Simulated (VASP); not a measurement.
# InTe (Pm-3m) in VASP: notebook, part 2 of 2

VASP 6.6.1.

### Step 5. Single point, LDA (grid = ENCUT=400 dk=0.45 cell=2x2x1 ISMEAR=0 SIGMA=0.05 LREAL=Auto EDIFF=1e-06)

File INCAR:

```
SYSTEM = InTe
PREC = Accurate ; ENCUT = 400
EDIFF = 1E-6 ; ISMEAR = 0
SIGMA = 0.05 ; LREAL = Auto
LASPH = .TRUE. ; NELM = 120
ALGO = Fast ; ISIF = 2
LWAVE = .FALSE. ; LCHARG = .FALSE.
NBANDS = 46
```

File KPOINTS:

```
Automatic mesh
0
G
  2 2 4
  0 0 0
```

File POSCAR:

```
InTe
1.0
    7.7647120000      0.0000000000      0.0000000000
    0.0000000000      7.7647120000      0.0000000000
    0.0000000000      0.0000000000      3.8823560000
Te In
4 4
Direct
    0.2500000000      0.2500000000      0.5000000000
    0.2500000000      0.7500000000      0.5000000000
    0.7500000000      0.2500000000      0.5000000000
    0.7500000000      0.7500000000      0.5000000000
    0.0000000000      0.0000000000      0.0000000000
    0.0000000000      0.5000000000      0.0000000000
    0.5000000000      0.0000000000      0.0000000000
    0.5000000000      0.5000000000      0.0000000000
```

Potentials or basis: VASP PAW LDA potentials, release 64 (Te, In_d).

The run is started by

```bash
$ cat potpaw_LDA.64/Te/POTCAR potpaw_LDA.64/In_d/POTCAR > POTCAR
$ mpirun -np 1 vasp_std > vasp.out
```

OUTCAR:

```text
SYSTEM = InTe
   PREC = Accurate
   ENCUT = 400
   EDIFF = 1E-6
   ISMEAR = 0
   LREAL = Auto
   LASPH = .TRUE.
   NELM = 120
   ISIF = 2

 Found      9 irreducible k-points:

 Following reciprocal coordinates:
            Coordinates               Weight
  0.000000  0.000000  0.000000      1.000000
  0.500000  0.000000  0.000000      2.000000
  0.500000  0.500000  0.000000      1.000000
  0.000000  0.000000  0.250000      2.000000
  0.500000  0.000000  0.250000      4.000000
  0.500000  0.500000  0.250000      2.000000
   k-points           NKPTS =      9   k-points in BZ     NKDIM =      9   number of bands    NBANDS=     46
   number of dos      NEDOS =    301   number of ions     NIONS =      8
   total plane-waves  NPLWV =  81648
   dimension x,y,z NGX =    54 NGY =   54 NGZ =   28
   dimension x,y,z NGXF=   108 NGYF=  108 NGZF=   56
   ions per type =               4   4
   NGX,Y,Z   is equivalent  to a cutoff of  11.56, 11.56, 11.99 a.u.
   NGXF,Y,Z  is equivalent  to a cutoff of  23.12, 23.12, 23.98 a.u.
 SYSTEM =  InTe
   PREC   = accura    normal or accurate (medium, high low for compatibility)
   ISTART =      0    job   : 0-new  1-cont  2-samecut
   ICHARG =      2    charge: 1-file 2-atom 10-const
   ISPIN  =      1    spin polarized calculation?
   LNONCOLLINEAR =      F non collinear calculations
   LSORBIT =      F    spin-orbit coupling
[... 58 lines left out ...]
 fundamental gap:      0.2014131106
 Fermi energy:         6.5834345777

 k-point     1 :       0.0000    0.0000    0.0000
  band No.  band energies     occupation
      1      -7.8651      2.00000
      2      -7.8175      2.00000
      3      -7.8175      2.00000
      4      -7.8117      2.00000
      5      -7.8117      2.00000
      6      -7.7709      2.00000
[... 283 lines left out ...]
     45       9.6773      0.00000
     46       9.6773      0.00000

 [... further k-points ...]
[... 5 lines left out ...]
  --------------------------------------------------------------------------------------
  -------------------------------------------------------------------------------------
  Total       -5.8197773     -5.8197773     -5.8518246      0.0000000      0.0000000      0.0000000
  in kB      -39.8355567    -39.8355567    -40.0549159      0.0000000      0.0000000      0.0000000
  external PRESSURE =     -39.9086764 kB  Pullay stress =       0.0000000 kB

 VOLUME and BASIS-vectors are now :
 -----------------------------------------------------------------------------
  energy-cutoff  :      400.00
  volume of cell :      234.07
      direct lattice vectors                 reciprocal lattice vectors
     7.764712000  0.000000000  0.000000000     0.128787777  0.000000000  0.000000000
     0.000000000  7.764712000  0.000000000     0.000000000  0.128787777  0.000000000
     0.000000000  0.000000000  3.882356000     0.000000000  0.000000000  0.257575555

 POSITION                                       TOTAL-FORCE (eV/Angst)
 -----------------------------------------------------------------------------------
      1.94118      1.94118      1.94118         0.000000      0.000000     -0.000000
      1.94118      5.82353      1.94118         0.000000      0.000000     -0.000000
      5.82353      1.94118      1.94118         0.000000     -0.000000      0.000000
      5.82353      5.82353      1.94118         0.000000      0.000000      0.000000
      0.00000      0.00000      0.00000         0.000000     -0.000000     -0.000000
      0.00000      3.88236      0.00000        -0.000000      0.000000     -0.000000
      3.88236      0.00000      0.00000         0.000000     -0.000000     -0.000000
      3.88236      3.88236      0.00000        -0.000000     -0.000000      0.000000
 -----------------------------------------------------------------------------------
    total drift:                                0.000000     -0.000000      0.000000

  FREE ENERGIE OF THE ION-ELECTRON SYSTEM (eV)
  ---------------------------------------------------
  free  energy   TOTEN  =       -28.1257953476 eV

  energy  without entropy=      -28.1088416238  energy(sigma->0) =      -28.11731849
```

OSZICAR:

```text
N       E                     dE             d eps       ncg     rms          rms(c)
DAV:   1     0.666512152385E+03    0.66651E+03   -0.28203E+04   828   0.150E+03
DAV:   2     0.597665119658E+02   -0.60675E+03   -0.59375E+03   834   0.419E+02
DAV:   3    -0.235558946670E+02   -0.83322E+02   -0.80151E+02  1022   0.174E+02
DAV:   4    -0.281323001884E+02   -0.45764E+01   -0.45288E+01   978   0.395E+01
DAV:   5    -0.283877710748E+02   -0.25547E+00   -0.25507E+00  1210   0.831E+00    0.950E+00
RMM:   6    -0.281474093204E+02    0.24036E+00   -0.56300E-01   907   0.444E+00    0.546E+00
RMM:   7    -0.281280835441E+02    0.19326E-01   -0.17279E-01  1028   0.161E+00    0.124E+00
RMM:   8    -0.281252474399E+02    0.28361E-02   -0.21590E-02  1011   0.144E+00    0.214E-01
RMM:   9    -0.281256118617E+02   -0.36442E-03   -0.69582E-03  1172   0.466E-01    0.228E-01
RMM:  10    -0.281257634662E+02   -0.15160E-03   -0.17835E-03  1369   0.236E-01    0.239E-01
RMM:  11    -0.281257920962E+02   -0.28630E-04   -0.29964E-04  1114   0.134E-01    0.408E-01
RMM:  12    -0.281258033154E+02   -0.11219E-04   -0.46833E-04  1070   0.199E-01    0.874E-02
RMM:  13    -0.281257936380E+02    0.96775E-05   -0.65437E-05  1157   0.661E-02    0.270E-02
RMM:  14    -0.281258032363E+02   -0.95983E-05   -0.61418E-05  1152   0.363E-02    0.336E-02
RMM:  15    -0.281257966008E+02    0.66355E-05   -0.15127E-05   899   0.333E-02    0.187E-02
RMM:  16    -0.281257952273E+02    0.13735E-05   -0.56975E-06   759   0.178E-02    0.963E-03
RMM:  17    -0.281257953476E+02   -0.12029E-06   -0.16839E-06   529   0.768E-03
   1 F= -.28125795E+02 E0= -.28117318E+02  d E =-.169537E-01
```

stdout:

```text
POSCAR found type information on POSCAR TeIn
 POSCAR found :  2 types and       8 ions
 scaLAPACK will be used
 -----------------------------------------------------------------------------
|                                                                             |
|                                                                             |
|     You have a (more or less) 'small supercell' and for smaller cells       |
|     it is recommended to use the reciprocal-space projection scheme!        |
|     The real-space optimization is not efficient for small cells and it     |
|     is also less accurate ...                                               |
|     Therefore, set LREAL=.FALSE. in the INCAR file.                         |
|                                                                             |
 -----------------------------------------------------------------------------

 LDA part: xc-table for (Slater(with rela. corr.)+CA(PZ))
 , standard interpolation
 POSCAR, INCAR and KPOINTS ok, starting setup
 FFT: planning ... GRIDC
 FFT: planning ... GRID_SOFT
 FFT: planning ... GRID
 WAVECAR not read
 entering main loop
```

Hardware: 1 thread of Intel Xeon Platinum 8375C at 2.90GHz (Ice Lake), shared host.

These settings aren't checked as converged: the numbers below hold their error.

Results:

* Free energy: -28.1258 eV
* Pressure: -4.0 GPa
* Band gap on the k mesh: none (metal or under the smearing width)

Caveat: the k mesh is coarse (spacing up to 0.40 Å⁻¹), so the values aren't converged.

### Step 6. Single point, LDA (grid = ENCUT=350 dk=0.35 cell=2x2x1 ISMEAR=0 SIGMA=0.05 LREAL=Auto EDIFF=1e-06)

INCAR, as its differences from that of step 5:

```diff
@@ -1,3 +1,3 @@
 SYSTEM = InTe
-PREC = Accurate ; ENCUT = 400
+PREC = Accurate ; ENCUT = 350
 EDIFF = 1E-6 ; ISMEAR = 0
```

File KPOINTS:

```
Automatic mesh
0
G
  3 3 5
  0 0 0
```

POSCAR is that of step 5.

Potentials or basis: VASP PAW LDA potentials, release 64 (Te, In_d).

The run is started by

```bash
$ cat potpaw_LDA.64/Te/POTCAR potpaw_LDA.64/In_d/POTCAR > POTCAR
$ mpirun -np 1 vasp_std > vasp.out
```

OUTCAR:

```text
SYSTEM = InTe
   PREC = Accurate
   ENCUT = 350
   EDIFF = 1E-6
   ISMEAR = 0
   LREAL = Auto
   LASPH = .TRUE.
   NELM = 120
   ISIF = 2

 Found      9 irreducible k-points:

 Following reciprocal coordinates:
            Coordinates               Weight
  0.000000  0.000000  0.000000      1.000000
  0.333333  0.000000  0.000000      4.000000
  0.333333  0.333333  0.000000      4.000000
  0.000000  0.000000  0.200000      2.000000
  0.333333  0.000000  0.200000      8.000000
  0.333333  0.333333  0.200000      8.000000
   k-points           NKPTS =      9   k-points in BZ     NKDIM =      9   number of bands    NBANDS=     46
[... 378 lines left out ...]
  in kB      -36.9858850    -36.9858850    -40.3781804      0.0000000      0.0000000      0.0000000
  external PRESSURE =     -38.1166501 kB  Pullay stress =       0.0000000 kB

 VOLUME and BASIS-vectors are now :
 -----------------------------------------------------------------------------
  energy-cutoff  :      350.00
  volume of cell :      234.07
      direct lattice vectors                 reciprocal lattice vectors
     7.764712000  0.000000000  0.000000000     0.128787777  0.000000000  0.000000000
     0.000000000  7.764712000  0.000000000     0.000000000  0.128787777  0.000000000
     0.000000000  0.000000000  3.882356000     0.000000000  0.000000000  0.257575555

 POSITION                                       TOTAL-FORCE (eV/Angst)
 -----------------------------------------------------------------------------------
      1.94118      1.94118      1.94118         0.000000     -0.000000     -0.000000
      1.94118      5.82353      1.94118         0.000000      0.000000     -0.000000
      5.82353      1.94118      1.94118         0.000000     -0.000000     -0.000000
      5.82353      5.82353      1.94118         0.000000      0.000000     -0.000000
      0.00000      0.00000      0.00000        -0.000000     -0.000000     -0.000000
      0.00000      3.88236      0.00000         0.000000     -0.000000      0.000000
      3.88236      0.00000      0.00000         0.000000      0.000000     -0.000000
      3.88236      3.88236      0.00000         0.000000      0.000000      0.000000
 -----------------------------------------------------------------------------------
    total drift:                                0.000000      0.000000      0.000000

  FREE ENERGIE OF THE ION-ELECTRON SYSTEM (eV)
  ---------------------------------------------------
  free  energy   TOTEN  =       -28.3628091927 eV

  energy  without entropy=      -28.3538124559  energy(sigma->0) =      -28.35831082
```

It took 1 thread of Intel Xeon Platinum 8375C at 2.90GHz (Ice Lake), shared host.

These settings aren't checked as converged: the numbers below hold their error.

What came out:

| Property | Result |
| --- | --- |
| Free energy | -28.3628 eV |
| Pressure | -3.8 GPa |
| Band gap on the k mesh | none (metal or under the smearing width) |

Caveat: the run breaks the cell's symmetry a little.
